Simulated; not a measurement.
The system is CrSBr.

```
Br Cr S
1.0
     3.54046    0.00000    0.00000
     0.00000    4.75547    0.00000
     0.00000    0.00000    8.39404
Br Cr S
2 2 2
Cartesian
  1.7702 2.3777 2.8040
  0.0000 0.0000 5.5901
  0.0000 2.3777 1.0178
  1.7702 0.0000 7.3762
  0.0000 0.0000 0.5918
  1.7702 2.3777 7.8023
```

The cell is a database's computed one.

```yaml
Program: an electronic-structure code
Task: relaxation of cell and atoms
Functional: PBE
Dispersion: D4
Potentials_or_basis: built-in PAW
Cutoff: "420 eV (not typed: the program's choice for these potentials)"
k_mesh: 6 × 5 × 3
Occupations: fermi-dirac, width 0.05 eV
Spin: collinear spin, ferromagnetic start
Starting_moments: "[0.0, 0.0, 3.0, 3.0, 0.0, 0.0] μB"
```

At the start: volume 23.55 Å³/atom.

Q: Where does the relaxation end?

A: It ends after 7 steps and the volume is 21.83 Å³/atom (-7.3 %); space group Pmmn (No. 59, to 0.05 Å); moment 6.00 μB per cell.

The path:
```tsv
step	energy change (eV)	largest force (eV/Å)	volume (Å³)
1	0.0000	0.1449	141.33
2	-0.0401	0.1179	133.30
3	-0.0502	0.0587	132.07
4	-0.0525	0.0210	131.32
5	-0.0530	0.0052	131.08
6	-0.0530	0.0004	130.97
7	-0.0516	0.0007	130.97
```

Final structure:
```xyz
6
Lattice="3.5067 0.0000 0.0000 0.0000 4.6854 0.0000 0.0000 0.0000 7.9715" Properties=species:S:1:pos:R:3 pbc="T T T"
Br    1.7533    2.3427    2.7976
Br    0.0000    0.0000    5.1739
Cr    0.0000    2.3427    1.0149
Cr    1.7533    0.0000    6.9567
S     0.0000    0.0000    0.5843
S     1.7533    2.3427    7.3872
```

Caveat: the plane-wave basis is chosen anew once the cell has moved, so the energies of steps on either side of that aren't comparable; only a ferromagnetic start was run, and an antiferromagnetic order may lie lower in energy.

Timing: the PBE+D4 cell relaxation behind this (6 atoms in its input) needed 68 s of wall time on 2 threads of Intel Xeon Platinum 8259CL (Skylake/Cascade Lake), with a peak memory of 0.61 GiB. Command: `dft run input.yaml --threads 2 --pin off --max-ram 5632MiB --backend cpu --events-out ev --progress --plain --runs-dir out`. The host was shared, so the time is rough. The program was a development build.
